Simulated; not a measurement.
# GdP2Ru2 (I4/mmm): single point with PBE

Aim: the single point of GdP2Ru2 with PBE.

Everything below comes from runs of the program. Logs are shortened: lines on timing, memory, paths and dates and some standing lists are left out, and cuts for length are marked.

### 1 The crystal as given

Symmetry: I4/mmm, No. 139, tetragonal system. The conventional cell has a = 4.040 Å, b = 4.040 Å, c = 9.659 Å, α = 90.00°, β = 90.00°, γ = 90.00°. Gd (site symmetry 4/mmm) has 8 P at 3.11 Å and 8 Ru at 3.15 Å as nearest neighbours. Ru (site symmetry -4m2) has 4 P at 2.34 Å as nearest neighbours. P (site symmetry 4mm) has 4 Ru at 2.34 Å and 1 P at 2.46 Å as nearest neighbours.

The cell comes from a database or a generator and needn't be the stable form of this composition.

### 2 Single point, PBE, collinear spin, ferromagnetic start

File input.yaml:

```yaml
crystal:
  lattice:
    - [-2.0202268872, 2.0202268872, 4.8294742622]
    - [2.0202268872, -2.0202268872, 4.8294742622]
    - [2.0202268872, 2.0202268872, -4.8294742622]
  atoms:
    - { symbol: Gd, position: [0.0, 0.0, 0.0], spin: 8.5 }
    - { symbol: Ru, position: [0.75, 0.25, 0.5], spin: 2.5 }
    - { symbol: Ru, position: [0.25, 0.75, 0.5], spin: 2.5 }
    - { symbol: P, position: [0.62757391, 0.62757391, 0.0] }
    - { symbol: P, position: [0.37242609, 0.37242609, 0.0] }
hamiltonian:
  xc: pbe
  pseudopotentials: { kind: paw }
magnetization:
  spin_polarized: true
kpoints:
  mp_grid: { grid: [9, 9, 9] }
scf:
  occupations: { method: fermi_dirac, width: 0.05 }
output:
  forces: true
  stress: true
  eigenvalues: true
```

Potentials or basis: built-in PAW.

Run with:

```
$ dft run input.yaml --threads 2 --pin off --max-ram 5120MiB --backend cpu --events-out ev --progress --plain --runs-dir out
```

The log of the run:

```text
Warning: where an SCF of this run starts from atoms to list the orders of its open shells, Gd (site 0, from 0) starts with 6.64 μB on its 4f shell and 0.64 μB on its 5d shell, in the place of the 8.50 μB that the deck gives it: its open shells can hold no more by Hund's first rule. To start from spheres of the given moment, type scf.initial_density.shell_occupations: []
Warning: RAYON_NUM_THREADS=2 ignored (pool sized by the plan → 2); use --threads N
Engine: dft, aarch64-unknown-linux-gnu
Pseudopotentials: kind: paw
Pseudopotential: Gd, paw, valence charge 18, recommended cutoff 420 eV (normal), Gd.paw
Pseudopotential: Ru, paw, valence charge 16, recommended cutoff 420 eV (normal), Ru.paw
Pseudopotential: P, paw, valence charge 5, recommended cutoff 420 eV (normal), P.paw
Functional definition: PBE
  parameter kappa = 0.804
  parameter beta = 0.06672455060314922
  exchange = pbe_x(kappa = kappa, mu = beta*pi^2/3)
  correlation = pbe_c(beta = beta)
Crystal: 5 atoms, lattice volume = 78.842 Å³
Basis set: ecut = 420 eV, 1573 PW (Γ), exchange–correlation on 80×80×80 points (8 copies of the dense FFT grid, shifted against one another)
Bands: 45, of which v1, the nominal top of the filled ones, is band 30 counted from 1 (29 counted from 0)
Symmetry: 16 space group operations
Space group: I4/mmm (ITA 139), of the structure as read, at distance tolerance 4.3e-5 Å
Magnetic group: BNS 139.531 (UNI 1191), of the structure as read, at distance tolerance 4.3e-5 Å
k-points: 75 of 729
Non-local potential: Gd, projectors of the file, l = 0: 3, l = 1: 2, l = 2: 2, l = 3: 3
Non-local potential: Ru, projectors of the file, l = 0: 3, l = 1: 2, l = 2: 2, l = 3: 1
Non-local potential: P, projectors of the file, l = 0: 2, l = 1: 2, l = 2: 2
PAW form: soft (Blöchl's): semilocal exchange-correlation on the pseudo side does not see the compensation charge
PAW one-centre angular grid: Gd, 590 points (default); XC on 64 Gauss nodes
PAW one-centre angular grid: Ru, 590 points (default); XC on 64 Gauss nodes
PAW one-centre angular grid: P, 110 points (default); XC on 64 Gauss nodes
Initial density: superposition of atomic densities (chi_scale 0.1, normalization cell, long waves kept (reshape's long-wave potential 0.00 eV rms))
Starting moments: Σ|m| = 13.5 μB on 3 of 5 sites
Initial wavefunctions: pseudopotential atomic-orbital guess
Functional: x = pbe(κ = 0.804, μ = 0.2195149727645171), c = pbe(β = 0.06672455060314922)
SCF iter   1: F=—  HF=-22613.225312 eV  |F-HF|=—  |Δ(HF+E_count)|=         —  Δρ=1.33e-1 (↑1.33e-1 ↓3.91e-2)  dr2=2.51e1  dr2_m=3.54e0  M=7.247 μB ∫|m|=7.493 μB  β_m=0.30  ethr=3.10e-3  ⟨swp⟩=7.4  Hψ=27212  notcnv=0  defer=4
Mixer restart at iter 1: flushing history
preconditioner: auto → Kerker (q_TF=auto, 2.607 Å⁻¹)  [metal: Δε(μ)=0.010 eV  Ē_g=10.377 eV  σ=0.050 eV  W_gap=0.05  n_scr=32 (ndim 8)  ℏωp=27.1 eV  f_vac=0.000  D(μ)=3.78/eV (n_scr^D=32)]
spin=Collinear: Kerker preconditioning applied to the charge; magnetization (m = ρ↑ − ρ↓) channel mixes plain (no charge-response kernel on spin).
SCF iter   2: F=—  HF=-22607.958655 eV  |F-HF|=—  |Δ(HF+E_count)|=    5.27e0  Δρ=8.47e-2 (↑8.47e-2 ↓3.08e-2)  dr2=7.75e0  dr2_m=1.90e0  M=7.082 μB ∫|m|=7.291 μB  β_m=0.51  ethr=3.10e-3  ⟨swp⟩=3.0  Hψ=14918  notcnv=0  defer=397
SCF iter   3: F=—  HF=-22605.699894 eV  |F-HF|=—  |Δ(HF+E_count)|=    2.26e0  Δρ=2.22e-2 (↑1.41e-2 ↓2.22e-2)  dr2=2.69e-1  dr2_m=1.72e-1  M=6.876 μB ∫|m|=7.004 μB  β_m=0.61  ethr=3.10e-3  ⟨swp⟩=3.1  Hψ=14937  notcnv=0  defer=410
SCF iter   4: F=—  HF=-22605.928974 eV  |F-HF|=—  |Δ(HF+E_count)|=   2.29e-1  Δρ=1.34e-2 (↑4.74e-3 ↓1.34e-2)  dr2=1.27e-1  dr2_m=4.28e-2  M=6.895 μB ∫|m|=6.992 μB  β_m=0.77  ethr=4.49e-4  ⟨swp⟩=3.2  Hψ=14269  notcnv=0  defer=383
SCF iter   5: F=—  HF=-22606.137058 eV  |F-HF|=—  |Δ(HF+E_count)|=   2.08e-1  Δρ=5.75e-3 (↑1.92e-3 ↓5.75e-3)  dr2=4.16e-2  dr2_m=7.74e-3  M=6.933 μB ∫|m|=7.006 μB  β_m=0.88  ethr=2.12e-4  ⟨swp⟩=3.0  Hψ=14233  notcnv=0  defer=381
SCF iter   6: F=—  HF=-22606.151264 eV  |F-HF|=—  |Δ(HF+E_count)|=   1.42e-2  Δρ=1.50e-3 (↑1.40e-3 ↓1.50e-3)  dr2=3.79e-3  dr2_m=2.12e-4  M=6.990 μB ∫|m|=7.060 μB  β_m=0.86  ethr=6.94e-5  ⟨swp⟩=3.1  Hψ=13849  notcnv=0  defer=357
SCF iter   7: F=—  HF=-22606.152015 eV  |F-HF|=—  |Δ(HF+E_count)|=   7.51e-4  Δρ=3.71e-4 (↑3.62e-4 ↓3.71e-4)  dr2=5.12e-4  dr2_m=1.17e-5  M=6.983 μB ∫|m|=7.053 μB  β_m=0.93  ethr=6.31e-6  ⟨swp⟩=2.0  Hψ=12385  notcnv=0  defer=356
SCF iter   8: F=—  HF=-22606.152377 eV  |F-HF|=—  |Δ(HF+E_count)|=   3.62e-4  Δρ=9.58e-5 (↑7.26e-5 ↓9.58e-5)  dr2=2.76e-5  dr2_m=1.46e-6  M=6.978 μB ∫|m|=7.049 μB  β_m=0.97  ethr=8.53e-7  ⟨swp⟩=2.0  Hψ=10551  notcnv=0  defer=351
SCF iter   9: F=—  HF=-22606.152374 eV  |F-HF|=—  |Δ(HF+E_count)|=   2.60e-6  Δρ=2.06e-5 (↑1.78e-5 ↓2.06e-5)  dr2=9.92e-7  dr2_m=2.93e-8  M=6.978 μB ∫|m|=7.049 μB  β_m=0.98  ethr=4.60e-8  ⟨swp⟩=2.0  Hψ=10448  notcnv=0  defer=347
SCF iter  10: F=—  HF=-22606.152375 eV  |F-HF|=—  |Δ(HF+E_count)|=   8.67e-8  Δρ=6.67e-6 (↑5.64e-6 ↓6.67e-6)  dr2=1.81e-7  dr2_m=4.79e-10  M=6.978 μB ∫|m|=7.049 μB  β_m=0.99  ethr=1.65e-9  ⟨swp⟩=2.0  Hψ=10894  notcnv=0  defer=347
SCF iter  11: F=-22606.152374 eV  HF=-22606.152374 eV  |F-HF|=2.96e-8  |Δ(HF+E_count)|=   2.47e-8  Δρ=5.24e-6 (↑1.64e-6 ↓5.24e-6)  dr2=3.68e-8  dr2_m=4.47e-9  M=6.978 μB ∫|m|=7.049 μB  ethr=1.67e-10  ⟨swp⟩=10.6  Hψ=29353  notcnv=0
SCF 1 converged in 11 iterations: F = -22606.152374 eV  dr2 = 3.68e-8
SCF converged after 11 iterations
Magnetization: 6.9779 μB (33.4890 up, 26.5110 down)
Absolute magnetization: 7.0508 μB (∫|ρ↑−ρ↓|, with the PAW one-centre terms)
Spin contamination: 0.0794 ħ² per cell (⟨S²⟩ above its minimum at these occupations)
Per-site moments (μB) at R_I (Å): [(6.917260279704568, 1.2834666687445118), (0.005281320866232748, 0.9656060411361799), (0.005281320866232655, 0.9656060411361799), (-0.00980194644205526, 0.9656060411361799), (-0.009801946442055256, 0.9656060411361799)]
Free energy (F): -22606.152374 eV
Harris-Foulkes:  -22606.152374 eV  (|F-HF|=2.96e-8)
Internal energy: -22606.133986 eV  (E = F + TS)
E sigma→0 (E₀):  -22606.143180 eV
Entropy (-TS):   -0.018389 eV (-3.678 meV/atom)
Fermi energy:    17.770034 eV
--- Per-component energies (eV) ---
  E_band       = -121.917995
  E_kinetic    = 1588.748287
  E_local      = -5429.080968  (includes V_loc(G=0)·N_el)
  E_nonlocal   = 1044.277668
  E_hartree    = 2050.816976
  E_xc         = -744.083454
  E_vxc        = -862.125651  (∫ρ·V_xc dr)
  E_paw        = -14511.823970  (= ΣΔE_a)
  E_vpaw       = -565.371917  (= ΣTr[D̂ρ^β])
  E_aug_tail   = -0.000360  (compensation charges beyond the density's cutoff)
  E_ewald      = -6604.988165
  E_smearing   = -0.018389  (= −TS)
  E_closure    = 0.000000  (closes the sum)
  Σ components = -22606.152374   (vs F -22606.152374, Δ=0.00e0)
--- Forces (eV/Å), atoms counted from 1 ---
  atom   1  Gd     0.00000000    -0.00000000     0.00000000
  atom   2  Ru     0.00000000     0.00000000     0.00000000
  atom   3  Ru    -0.00000000    -0.00000000    -0.00000000
  atom   4  P     -0.00000000    -0.00000000    -0.23926210
  atom   5  P      0.00000000     0.00000000     0.23926210
  max |Σ_I F_I| component: 2.78e-17 eV/Å
--- Stress (GPa, compression-positive) ---
        2.902735       0.000000       0.000000
        0.000000       2.902735      -0.000000
        0.000000      -0.000000       2.803112
  P = ⅓ Tr σ = 2.8695 GPa (28.695 kbar)
--- Band table (eV; the first three rows and the last of 150) ---
  k-point 0 ↑: bands = ["-55.0426", "-54.9850", "-27.1548", "-25.3004", "-25.3004", "-25.0143", "-25.0064", "-25.0064", "-24.9379", "-4.6471", "-4.6144", "-4.6144", "4.1815", "6.7892", "10.1169", "11.9890", "11.9890", "12.9362", "13.3656", "13.3967", "13.3967", "13.4118", "13.4245", "13.5418", "13.5418", "13.7765", "14.1467", "14.1467", "15.8818", "16.3105", "16.6392", "16.6392", "16.7135", "17.2224", "18.7895", "19.4872", "19.4872", "20.2711", "20.3436", "21.0069", "23.4238", "23.4238", "23.8710", "23.9823", "24.7692"]
  k-point 1 ↑: bands = ["-55.0392", "-54.9883", "-27.1539", "-25.3059", "-25.2629", "-25.0467", "-25.0095", "-25.0027", "-24.9422", "-4.6444", "-4.6372", "-4.6285", "4.3632", "6.8383", "10.3278", "11.6424", "12.1212", "13.1274", "13.2773", "13.3079", "13.3969", "13.4017", "13.4384", "13.5191", "13.5479", "13.5621", "13.8279", "14.6680", "15.8850", "15.9974", "16.4838", "16.5397", "16.6478", "17.0583", "18.4162", "18.8179", "19.9895", "20.5998", "20.7670", "22.2711", "22.2761", "23.1911", "23.4341", "24.5152", "25.0914"]
  k-point 2 ↑: bands = ["-55.0306", "-54.9968", "-27.1516", "-25.3200", "-25.1673", "-25.1479", "-24.9976", "-24.9934", "-24.9530", "-4.6863", "-4.6641", "-4.6379", "4.7750", "6.9586", "10.6040", "11.4266", "12.4596", "12.6926", "13.0514", "13.3353", "13.3996", "13.4139", "13.4465", "13.4614", "13.4834", "13.6330", "13.7842", "15.0944", "15.5301", "15.7178", "16.1263", "16.1917", "16.2790", "16.9078", "17.9666", "18.9924", "20.7994", "21.0758", "21.2441", "21.5280", "22.2027", "22.7920", "23.1259", "25.1971", "25.5640"]
  k-point 74 ↓: bands = ["-55.0358", "-54.9816", "-25.2873", "-25.2860", "-25.0248", "-25.0106", "-25.0096", "-24.9357", "-24.0966", "-2.5373", "-2.4376", "-2.4036", "5.0148", "5.9511", "10.5761", "12.1423", "12.1691", "13.1013", "13.2612", "13.4061", "13.4856", "14.8824", "16.5013", "16.9097", "17.2112", "17.8924", "18.4153", "18.4693", "18.5717", "18.6294", "18.6631", "18.6879", "18.8457", "18.8963", "19.8386", "20.1170", "20.5517", "20.6871", "21.4651", "21.5251", "21.7493", "22.2735", "22.4604", "23.6795", "24.2192"]
```

It took 31 s on 2 threads of Arm Neoverse V1, shared host; peak memory 0.71 GiB.

Results:

```
Free energy            : -22606.1524 eV
Pressure               : 2.9 GPa
Largest force          : 0.239 eV/Å
Band gap on the k mesh : none (metal or under the smearing width)
Net moment             : 6.98 μB per cell
Absolute moment        : 7.05 μB per cell
Site moments           : Gd +6.92; Ru +0.01; P -0.01 μB
```

Forces on the atoms (eV/Å):
```
Gd   0.000  0.000  0.000
Ru   0.000  0.000  0.000
Ru   0.000  0.000  0.000
P    0.000  0.000 -0.239
P    0.000  0.000  0.239
```

Caveat: spin-orbit coupling is left out, which moves the levels of the heavy elements; a cell with one magnetic atom can't hold antiferromagnetic order, which such compounds often take; without U or exact exchange the f levels are misplaced, which can shift volumes. The state reached can hang on the start; a lower one may exist.
